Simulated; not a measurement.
# ZrN: stiffness from strained cells

How stiff is the crystal, and how unevenly? Runs: cell and atoms relaxed (PAW); reference run (PAW); cell relaxed at 20 GPa (PAW); at 20 GPa (PAW).

The COD entry's cell or inner coordinates are ideal or old and differ from later refinements, so a difference from it is no clean test against experiment.

Computed with an electronic-structure code (DFT r²SCAN, frozen-core PAW, scalar-relativistic unless said, unless a step's input says otherwise).

1 further run of the same task is left out (it didn't finish).

## 1. The structure to begin with

Symmetry: Fm-3m, No. 225, cubic system. Conventional cell: a = 4.600 Å, b = 4.600 Å, c = 4.600 Å, α = 90.00°, β = 90.00°, γ = 90.00°. Zr (site symmetry m-3m) has 6 N at 2.30 Å as nearest neighbours. Around N (site symmetry m-3m) lie 6 Zr at 2.30 Å.

Structure file:

```
CELL_PARAMETERS angstrom
0.00000 2.30000 2.30000
2.30000 0.00000 2.30000
2.30000 2.30000 0.00000
ATOMIC_POSITIONS crystal
Zr 0.50000 0.50000 0.50000
N 0.00000 0.00000 0.00000
```

Cartesian axes are those of the input's lattice vectors. The structure goes back to a database entry.

## 2. Cell and atoms relaxed, PAW

Contents of input.yaml:

```yaml
crystal:
  lattice:
    - [0.0, 2.3, 2.3]
    - [2.3, 0.0, 2.3]
    - [2.3, 2.3, 0.0]
  atoms:
    - { symbol: Zr, position: [0.5, 0.5, 0.5] }
    - { symbol: "N", position: [0.0, 0.0, 0.0] }
kpoints:
  mp_grid: { grid: [16, 16, 16] }
scf:
  occupations: { method: fermi_dirac, width: 0.1 }
hamiltonian:
  xc: r2scan
  pseudopotentials: { kind: paw }
relax:
  f_tol: 0.002
  max_steps: 80
  cell: {}
output:
  forces: true
  stress: true
```

Command:

```console
$ dft run input.yaml --threads 1 --pin off --max-ram 2560MiB --backend cpu --events-out ev --progress --plain --runs-dir out
```

What it wrote:

```text
Engine: dft
Pseudopotentials: kind: paw
Pseudopotential: Zr, paw, valence charge 12, recommended cutoff 500 eV (meta_gga), Zr.paw
Pseudopotential: N, paw, valence charge 5, recommended cutoff 500 eV (meta_gga), N.paw
Functional definition: r2SCAN
  parameter k0 = 0.174
  parameter k1 = 0.065
  parameter a1 = 4.9479
  exchange = r2scan_x(k0 = k0, k1 = k1, a1 = a1)
  correlation = r2scan_c
Crystal: 2 atoms, lattice volume = 24.334 Å³
Basis set: ecut = 500 eV, 609 PW (Γ), exchange–correlation on 96×96×96 points (64 copies of the dense FFT grid, shifted against one another)
Bands: 13, of which v1, the nominal top of the filled ones, is band 9 counted from 1 (8 counted from 0)
Symmetry: 48 space group operations
Space group: Fm-3m (ITA 225), of the structure as read, at distance tolerance 2.9e-5 Å
k-points: 145 of 4096
Non-local potential: Zr, projectors of the file, l = 0: 3, l = 1: 2, l = 2: 2, l = 3: 2
Non-local potential: N, projectors of the file, l = 0: 2, l = 1: 2, l = 2: 1
PAW form: soft (Blöchl's): semilocal exchange-correlation on the pseudo side does not see the compensation charge
PAW frozen core: Zr, regenerated for the run's functional (the file was generated under x = pbe(κ = 0.804, μ = 0.2195149727645171), c = pbe(β = 0.06672455060314922))
PAW frozen core: N, regenerated for the run's functional (the file was generated under x = pbe(κ = 0.804, μ = 0.2195149727645171), c = pbe(β = 0.06672455060314922))
PAW one-centre angular grid: Zr, 590 points (default); XC on 160 Gauss nodes
PAW one-centre angular grid: N, 302 points (default); XC on 160 Gauss nodes
Initial density: superposition of atomic densities (neutral atoms: chi_scale 0, normalization atom), corrected by the library's trained network
Initial wavefunctions: pseudopotential atomic-orbital guess
Functional: x = r2scan, c = r2scan; τ floored in thin density (d = 2e-4 eV/Å³)
SCF iter   1: F=—  HF=-4583.663915 eV  |F-HF|=—  |Δ(HF+E_count)|=         —  Δρ=1.22e-2  dr2=4.51e-2  dr2_τ=1.13e-1  ethr=1.77e-3  ⟨swp⟩=5.0  Hψ=9429  notcnv=0
preconditioner: auto → none  [metal: Δε(μ)=0.050 eV  Ē_g=11.266 eV  σ=0.100 eV  W_gap=0.12  n_scr=8 (ndim 8)  ℏωp=22.6 eV  f_vac=0.000  D(μ)=0.61/eV (n_scr^D=0)  sad-step TF]
SCF iter   2: F=—  HF=-4583.732792 eV  |F-HF|=—  |Δ(HF+E_count)|=   6.89e-2  Δρ=7.10e-3  dr2=1.15e-2  dr2_τ=6.57e-4  ethr=2.65e-4  ⟨swp⟩=2.0  Hψ=4349  notcnv=0  defer=1
SCF iter   3: F=—  HF=-4583.731745 eV  |F-HF|=—  |Δ(HF+E_count)|=   1.05e-3  Δρ=1.71e-3  dr2=6.21e-4  dr2_τ=6.00e-5  ethr=6.78e-5  ⟨swp⟩=2.4  Hψ=2829  notcnv=0  defer=1
SCF iter   4: F=—  HF=-4583.731705 eV  |F-HF|=—  |Δ(HF+E_count)|=   4.01e-5  Δρ=7.77e-4  dr2=1.74e-4  dr2_τ=1.74e-5  ethr=3.65e-6  ⟨swp⟩=2.0  Hψ=2527  notcnv=0  defer=1
SCF iter   5: F=—  HF=-4583.731680 eV  |F-HF|=—  |Δ(HF+E_count)|=   2.41e-5  Δρ=3.81e-4  dr2=4.29e-5  dr2_τ=6.11e-7  ethr=1.03e-6  ⟨swp⟩=1.0  Hψ=1898  notcnv=0  defer=1
SCF iter   6: F=—  HF=-4583.731678 eV  |F-HF|=—  |Δ(HF+E_count)|=   2.54e-6  Δρ=8.69e-5  dr2=2.32e-6  dr2_τ=2.80e-8  ethr=2.52e-7  ⟨swp⟩=2.3  Hψ=2411  notcnv=0  defer=1
SCF iter   7: F=-4583.731678 eV  HF=-4583.731678 eV  |F-HF|=4.01e-9  |Δ(HF+E_count)|=   1.29e-7  Δρ=7.22e-6  dr2=1.45e-8  dr2_τ=2.97e-10  ethr=5.88e-10  ⟨swp⟩=3.2  Hψ=7431  notcnv=0
SCF 1 converged in 7 iterations: F = -4583.731678 eV  dr2 = 1.45e-8
relax step   1: F+E_penalty+E_count = -4583.73167781 eV  Δ(F+E_penalty+E_count) = +0.000e0 eV  max|allowed force component| = 1.808e-29 eV/Å  Δτ_max = 0.0000 Å  P = -2.289 GPa  Ω = 24.334 Å³  (7 SCF iters, dr2 threshold 1.00e-7 eV, accepted)
Crystal: 2 atoms, lattice volume = 23.968 Å³
Initial density: handed on by an earlier stage of this run
Initial wavefunctions: those handed on with the density
iter 1 solved again at ethr=4.10e-6 eV; its pass at ethr=3.10e-3 eV (dr2=6.97e-4 eV) is discarded
SCF iter   1: F=—  HF=-4583.727669 eV  |F-HF|=—  |Δ(HF+E_count)|=         —  Δρ=1.52e-3  dr2=5.70e-4  dr2_τ=3.23e-3  ethr=4.10e-6  ⟨swp⟩=2.0  Hψ=11839  notcnv=0
preconditioner: auto → none  [metal: Δε(μ)=0.033 eV  Ē_g=11.243 eV  σ=0.100 eV  W_gap=0.08  n_scr=8 (ndim 8)  ℏωp=22.8 eV  f_vac=0.000  D(μ)=0.62/eV (n_scr^D=0)]
SCF iter   2: F=—  HF=-4583.732696 eV  |F-HF|=—  |Δ(HF+E_count)|=   5.03e-3  Δρ=5.84e-4  dr2=6.85e-5  dr2_τ=3.33e-5  ethr=3.35e-6  ⟨swp⟩=2.0  Hψ=3144  notcnv=0
SCF iter   3: F=—  HF=-4583.732695 eV  |F-HF|=—  |Δ(HF+E_count)|=   6.97e-7  Δρ=2.95e-4  dr2=2.02e-5  dr2_τ=1.69e-6  ethr=4.03e-7  ⟨swp⟩=2.3  Hψ=2683  notcnv=0
SCF iter   4: F=—  HF=-4583.732700 eV  |F-HF|=—  |Δ(HF+E_count)|=   5.49e-6  Δρ=1.76e-4  dr2=8.92e-6  dr2_τ=1.02e-6  ethr=1.19e-7  ⟨swp⟩=2.0  Hψ=2546  notcnv=0
SCF iter   5: F=—  HF=-4583.732699 eV  |F-HF|=—  |Δ(HF+E_count)|=   1.36e-6  Δρ=8.63e-5  dr2=2.22e-6  dr2_τ=1.98e-8  ethr=5.25e-8  ⟨swp⟩=1.1  Hψ=1901  notcnv=0
SCF iter   6: F=—  HF=-4583.732699 eV  |F-HF|=—  |Δ(HF+E_count)|=   4.27e-7  Δρ=3.04e-5  dr2=2.74e-7  dr2_τ=3.96e-9  ethr=1.31e-8  ⟨swp⟩=1.8  Hψ=2079  notcnv=0
SCF iter   7: F=-4583.732699 eV  HF=-4583.732699 eV  |F-HF|=4.21e-9  |Δ(HF+E_count)|=   5.61e-8  Δρ=4.34e-6  dr2=5.60e-9  dr2_τ=9.47e-11  ethr=1.18e-9  ⟨swp⟩=4.0  Hψ=5586  notcnv=0
SCF 2 converged in 7 iterations: F = -4583.732699 eV  dr2 = 5.60e-9
relax step   2: F+E_penalty+E_count = -4583.73269864 eV  Δ(F+E_penalty+E_count) = -1.021e-3 eV  max|allowed force component| = 3.142e-29 eV/Å  Δτ_max = 0.0000 Å  P = +1.663 GPa  Ω = 23.968 Å³  energy of the carried Pulay correction = +2.464e-4 eV  (7 SCF iters, dr2 threshold 2.00e-7 eV, accepted)
Crystal: 2 atoms, lattice volume = 24.121 Å³
iter 1 solved again at ethr=7.62e-7 eV; its pass at ethr=3.10e-3 eV (dr2=1.29e-4 eV) is discarded
SCF iter   1: F=—  HF=-4583.732511 eV  |F-HF|=—  |Δ(HF+E_count)|=         —  Δρ=6.49e-4  dr2=1.06e-4  dr2_τ=5.74e-4  ethr=7.62e-7  ⟨swp⟩=2.0  Hψ=11707  notcnv=0
preconditioner: auto → none  [metal: Δε(μ)=0.023 eV  Ē_g=11.165 eV  σ=0.100 eV  W_gap=0.06  n_scr=8 (ndim 8)  ℏωp=22.7 eV  f_vac=0.000  D(μ)=0.62/eV (n_scr^D=0)]
SCF iter   2: F=—  HF=-4583.733372 eV  |F-HF|=—  |Δ(HF+E_count)|=   8.61e-4  Δρ=2.52e-4  dr2=1.33e-5  dr2_τ=6.41e-6  ethr=6.22e-7  ⟨swp⟩=2.0  Hψ=3140  notcnv=0
SCF iter   3: F=—  HF=-4583.733371 eV  |F-HF|=—  |Δ(HF+E_count)|=   6.16e-7  Δρ=1.25e-4  dr2=3.72e-6  dr2_τ=3.06e-7  ethr=7.82e-8  ⟨swp⟩=2.2  Hψ=2643  notcnv=0
SCF iter   4: F=—  HF=-4583.733372 eV  |F-HF|=—  |Δ(HF+E_count)|=   9.11e-7  Δρ=7.91e-5  dr2=1.78e-6  dr2_τ=1.93e-7  ethr=2.19e-8  ⟨swp⟩=2.0  Hψ=2563  notcnv=0
SCF iter   5: F=—  HF=-4583.733372 eV  |F-HF|=—  |Δ(HF+E_count)|=   2.80e-7  Δρ=3.82e-5  dr2=4.30e-7  dr2_τ=4.13e-9  ethr=1.04e-8  ⟨swp⟩=1.1  Hψ=1904  notcnv=0
SCF iter   6: F=-4583.733372 eV  HF=-4583.733372 eV  |F-HF|=4.35e-8  |Δ(HF+E_count)|=   8.10e-8  Δρ=1.36e-5  dr2=5.51e-8  dr2_τ=7.87e-10  ethr=1.18e-9  ⟨swp⟩=4.0  Hψ=5532  notcnv=0
SCF 3 converged in 6 iterations: F = -4583.733372 eV  dr2 = 5.51e-8
relax step   3: F+E_penalty+E_count = -4583.73337161 eV  Δ(F+E_penalty+E_count) = -6.730e-4 eV  max|allowed force component| = 1.303e-29 eV/Å  Δτ_max = 0.0000 Å  P = -0.025 GPa  Ω = 24.121 Å³  energy of the carried Pulay correction = +1.431e-4 eV  (6 SCF iters, dr2 threshold 2.00e-7 eV, accepted)
Initial wavefunctions: pseudopotential atomic-orbital guess (no wavefunctions were taken with the density)
iter 1 solved again at ethr=4.60e-8 eV; its pass at ethr=3.10e-3 eV (dr2=7.83e-6 eV) is discarded
SCF iter   1: F=—  HF=-4583.733238 eV  |F-HF|=—  |Δ(HF+E_count)|=         —  Δρ=3.01e-5  dr2=7.16e-8  dr2_τ=1.70e-7  ethr=4.60e-8  ⟨swp⟩=3.0  Hψ=15288  notcnv=0
preconditioner: auto → none  [metal: Δε(μ)=0.026 eV  Ē_g=11.173 eV  σ=0.100 eV  W_gap=0.06  n_scr=8 (ndim 8)  ℏωp=22.7 eV  f_vac=0.000  D(μ)=0.62/eV (n_scr^D=0)]
SCF iter   2: F=—  HF=-4583.733238 eV  |F-HF|=—  |Δ(HF+E_count)|=   1.53e-7  Δρ=1.72e-5  dr2=3.51e-8  dr2_τ=1.53e-8  ethr=4.21e-10  ⟨swp⟩=2.0  Hψ=2554  notcnv=0
SCF iter   3: F=—  HF=-4583.733238 eV  |F-HF|=—  |Δ(HF+E_count)|=   3.23e-9  Δρ=1.04e-5  dr2=2.91e-9  dr2_τ=4.63e-9  ethr=2.07e-10  ⟨swp⟩=2.1  Hψ=2379  notcnv=0
SCF iter   4: F=—  HF=-4583.733238 eV  |F-HF|=—  |Δ(HF+E_count)|=   5.77e-9  Δρ=1.31e-6  dr2=4.20e-11  dr2_τ=7.32e-11  ethr=1.71e-11  ⟨swp⟩=2.9  Hψ=3549  notcnv=0
SCF iter   5: F=-4583.733238 eV  HF=-4583.733238 eV  |F-HF|=0.00e0  |Δ(HF+E_count)|=  1.35e-10  Δρ=9.82e-8  dr2=6.24e-13  dr2_τ=5.95e-13  ethr=1.00e-12  ⟨swp⟩=5.7  Hψ=7750  notcnv=0
SCF 4 converged in 5 iterations: F = -4583.733238 eV  dr2 = 6.24e-13
relax step   4: F+E_penalty+E_count = -4583.73323765 eV  Δ(F+E_penalty+E_count) = +1.340e-4 eV  max|allowed force component| = 8.645e-30 eV/Å  Δτ_max = 0.0000 Å  P = -0.024 GPa  Ω = 24.121 Å³  stress off target by 2.40e-2 GPa  SCF on the basis re-selected at this cell (its energy is not comparable with the rows above)  (5 SCF iters)
basis re-selected at this cell: Δ(F+E_penalty+E_count) = +1.340e-4 eV, ΔP = +0.001 GPa vs the last step (what re-selecting the basis moved, of the pressure what is left beyond the Pulay correction that the steps carried, after the strain that the cell walked since its last selection, with what the two solves' SCF thresholds leave and, on support functions, any second-order correction that the steps lacked; it is no measure of the basis error at this ecutwfc). This SCF's stress stands 2.40e-2 GPa from its target on what of the cell is left free (relax.cell.stress_tol is 5.00e-2 GPa) and its largest allowed force component is 8.64e-30 eV/Å (relax.f_tol is 2.00e-3 eV/Å): within both
SCF converged after 5 iterations
Free energy (F): -4583.733238 eV
Harris-Foulkes:  -4583.733238 eV  (|F-HF|=0.00e0)
Internal energy: -4583.712790 eV  (E = F + TS)
E sigma→0 (E₀):  -4583.723014 eV
Entropy (-TS):   -0.020448 eV (-10.224 meV/atom)
Fermi energy:    17.878545 eV
--- Per-component energies (eV) ---
  E_band       = -38.370179
  E_kinetic    = 467.596701
  E_local      = -622.521481  (includes V_loc(G=0)·N_el)
  E_nonlocal   = 122.261286
  E_hartree    = 187.617620
  E_xc         = -217.916220
  E_vxc        = -298.914279  (∫ρ·V_xc dr)
  E_paw        = -3098.949997  (= ΣΔE_a)
  E_vpaw       = -99.241131  (= ΣTr[D̂ρ^β])
  E_aug_tail   = 0.000025  (compensation charges beyond the density's cutoff)
  E_vtau       = 17.213472  (kinetic-family band-sum trace: ∫τ·v_τ [+ j·A + Jᵃ·Aᵃ] dr)
  E_ewald      = -1421.606417
  E_core_change = -0.194306  (= ΣΔE_core)
  E_smearing   = -0.020448  (= −TS)
  E_closure    = 0.000000  (closes the sum)
  Σ components = -4583.733238   (vs F -4583.733238, Δ=0.00e0)
--- Forces (eV/Å), atoms counted from 1 ---
  atom   1  Zr     0.00000000    -0.00000000     0.00000000
  atom   2  N     -0.00000000     0.00000000     0.00000000
  max |Σ_I F_I| component: 1.64e-29 eV/Å
--- Stress (GPa, compression-positive) ---
       -0.024040      -0.000000      -0.000000
       -0.000000      -0.024040      -0.000000
       -0.000000      -0.000000      -0.024040
  P = ⅓ Tr σ = -0.0240 GPa (-0.240 kbar)
--- Relaxed structure (3 steps of the walk, 3 accepted, 1 SCFs on fresh bases) ---
  F+E_penalty+E_count = -4583.73323765 eV   max|allowed force component| = 8.645e-30 eV/Å   (the final SCF, on the basis selected at the relaxed cell)
  cell:  # Å, volume = 24.1207 Å³
    - [2.5476860164477963e-35, 2.2932609108420596, 2.2932609108420596]
    - [2.2932609108420596, -1.3340519941594805e-34, 2.2932609108420596]
    - [2.2932609108420596, 2.2932609108420596, -7.193729831989409e-34]
  atoms:
    - { symbol: Zr, position: [0.5, 0.5, 0.5] }
    - { symbol: N, position: [-5.560599363872697e-36, 4.3612544030338244e-36, 5.6696307239481245e-36] }
```

Wall time 17 s (1 thread of Arm Neoverse V2, shared host); peak memory 0.41 GiB.

Relaxation path:

```tsv
step	energy from step 1 (eV/cell)	largest force component (eV/Å)	pressure (GPa)	volume (Å³)
1	0.0000	0.0000	-2.29	24.33
2	-0.0010	0.0000	1.66	23.97
3	-0.0017	0.0000	-0.02	24.12
4	-0.0016	0.0000	-0.02	24.12
```

Step 1 is the start. Step 4 repeats the geometry before on a plane-wave basis chosen anew for that cell, so the energy can jump there without any move; the table keeps such jumps.

| input's cell | before | after | change |
| --- | --- | --- | --- |
| a (Å) | 3.253 | 3.243 | -0.3 % |
| b (Å) | 3.253 | 3.243 | -0.3 % |
| c (Å) | 3.253 | 3.243 | -0.3 % |
| volume (Å³/atom) | 12.17 | 12.06 | -0.9 % |

(Part 1 of 4 ends here.)
